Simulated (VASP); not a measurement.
Wanted: the native input for a VASP 6.6.1 run.

- Task: relaxation of cell and atoms
- Functional: PBE
- Potentials or basis: VASP PAW PBE potentials, release 64 (Hf_pv, H)
- Cutoff: 520 eV
- k mesh: 11 × 11 × 11
- Occupations: gaussian, width 0.1 eV
- Spin: no spin polarisation
- Further INCAR settings: ALGO = Normal; EDIFF = 1e-06; IBRION = 2; EDIFFG = -0.01; NSW = 90; ISIF = 3

The structure of HfH2 lies in POSCAR:

```
HfH2
1.0
   -1.7390000000      1.7390000000      2.1805000000
    1.7390000000     -1.7390000000      2.1805000000
    1.7390000000      1.7390000000     -2.1805000000
Hf H
1 2
Direct
    0.0000000000      0.0000000000      0.0000000000
    0.7500000000      0.2500000000      0.5000000000
    0.2500000000      0.7500000000      0.5000000000
```

The input as run:

INCAR

```
SYSTEM = HfH2
PREC = Accurate
ENCUT = 520
EDIFF = 1E-6
ISMEAR = 0
SIGMA = 0.1
LREAL = .False.
LASPH = .True.
NELM = 120
ALGO = Normal
ISIF = 3
LWAVE = .False.
LCHARG = .False.
GGA = PE
IBRION = 2
NSW = 90
EDIFFG = -0.01
```

KPOINTS

```
regular mesh
0
Gamma
  11 11 11
  0 0 0
```

Potentials or basis: VASP PAW PBE potentials, release 64 (Hf_pv, H).

Run with:

```sh
$ cat potpaw_PBE.64/Hf_pv/POTCAR potpaw_PBE.64/H/POTCAR > POTCAR
$ mpirun -np 1 vasp_std > vasp.out
```

It gave:

```yaml
Relaxed_volume: 8.71 Å³/atom
Relaxed_cell: a = 3.274 Å, b = 3.274 Å, c = 3.274 Å, α = 115.91°, β = 115.91°, γ = 97.24°
Space_group_after_relaxing_to_0.05_Å: I4/mmm (No. 139)
Energy_gained_by_relaxing: 0.4 meV/atom
Ionic_steps: 5
Pressure_after_relaxing: 0.0 GPa
Band_gap_on_the_k_mesh: none (metal or under the smearing width)
```

Wall time 50 s on 1 thread of Intel(R) Xeon(R) Platinum 8175M CPU @ 2.50GHz (Skylake/Cascade Lake), with other jobs on the host, peak memory 0.17 GiB.
